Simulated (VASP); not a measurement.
Runs of VASP 6.6.1 on SiO2 (Cristobalite). The structure is tetragonal, space group P4_12_12 (No. 92). The conventional cell has a = 4.982 Å, b = 4.982 Å, c = 6.963 Å, α = 90.00°, β = 90.00°, γ = 90.00°. Around Si (site symmetry 2) lie 4 O at 1.60 to 1.61 Å. O (site symmetry 1) has 2 Si at 1.60 to 1.61 Å as nearest neighbours. 

```csv
task,level,potentials or basis,cell,k mesh,cutoff (eV),smearing,ladder,gap on the mesh (eV),pressure (GPa),largest force (eV/Å)
band structure,revPBE,"VASP PAW PBE potentials, release 64 (Si, O)",as given,6 × 6 × 4,520,fermi-dirac 0.05 eV,-,5.99,-,-
dielectric tensor,PBEsol,"VASP PAW PBE potentials, release 64 (Si, O)",as given,5 × 5 × 3,520,gaussian 0.02 eV,-,5.71,-,-
relaxation of cell and atoms,LDA,"VASP PAW LDA potentials, release 64 (Si, O)",relaxed,6 × 6 × 4,600,gaussian 0.02 eV,gaps,5.57,0.1,0.01
electron localisation function,PBEsol,"VASP PAW PBE potentials, release 64 (Si, O)",as given,5 × 5 × 3,520,gaussian 0.02 eV,-,5.71,4.5,(a)
```

Alike in all rows: no spin polarisation.

**Question.** Estimate the missing entries.

**Answer.** (a) 0.32.

Caveats: the PAW data sets were made with another functional, which shifts forces and pressure a little (some runs); the cell was measured hot, at 340 K (some runs); an odd mesh through Γ misses points on the zone boundary, where band edges often lie (some runs).

Not every run made on this cell is shown here.

Time and hardware: 4 timed runs behind this (inputs of 12 atoms) took 2.2 to 30 min of wall time each, on 1 to 4 MPI ranks of various Intel Xeon processors. Among them: revPBE band structure, 5.4 min on one MPI rank; LDA cell relaxation, 9.2 min on 4 MPI ranks. Launch command of the longest: `mpirun -np 1 vasp_std > vasp.out`. The times give a sense of scale, and aren't a controlled comparison. The hosts were shared, so the times are rough.
